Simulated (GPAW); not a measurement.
Runs of GPAW 26.7.0 on GaAs. It takes space group P6_3mc (No. 186, hexagonal). Conventional cell: a = 3.994 Å, b = 3.994 Å, c = 6.586 Å, α = 90.00°, β = 90.00°, γ = 120.00°. Around As (site symmetry 3m) lie 4 Ga at 2.45 to 2.46 Å. Ga (site symmetry 3m) has 4 As at 2.45 to 2.46 Å as nearest neighbours. Measurements of this composition are mostly on another form, of space group No. 216.

```csv
task,level,potentials or basis,smearing,response ecut,maxiter,response k mesh,response bands,kernels,gap on the mesh (eV)
dielectric tensor,PBEsol,"PAW data sets generated in the run's folder for this functional, pw",fermi-dirac 0.001 eV,80 eV,150,10 × 10 × 5,48,["RPA"],0.46
dielectric tensor,RPBE,"the program's PAW data sets (release 1.2.1) made for this functional, pw",fermi-dirac 0.001 eV,80 eV,150,10 × 10 × 5,48,["RPA"],(a)
dielectric tensor,PBE,"GPAW PAW data sets (gpaw-data 1.2.1), pw",fermi-dirac 0.001 eV,80 eV,150,10 × 10 × 5,48,["RPA"],0.53
single point,PBE,"GPAW PAW data sets (gpaw-data 1.2.1), pw",fermi-dirac 0.05 eV,-,120,-,-,-,0.53
```

Alike in all rows: no spin polarisation; cell as given; k mesh 6 × 6 × 4; cutoff (eV) 500.

Question: Fill in the values left out.

Answer: (a) 0.66.

Caveats: the gap is small at this level, which inflates the dielectric constant (some runs); the long-wavelength limit can be off by a per cent or two (some runs); an odd mesh through Γ misses points on the zone boundary, where band edges often lie (some runs).

A k mesh can miss the band edges, and the runs leave out spin-orbit coupling on As, Ga.

Timing: 4 timed runs behind this (inputs of 4 atoms) took 54 s to 7.2 min of wall time each, on one thread of Intel Xeon at 2.5 GHz (Skylake/Cascade Lake). Among them: PBE single point, 54 s. The hosts were shared, so the times are rough.
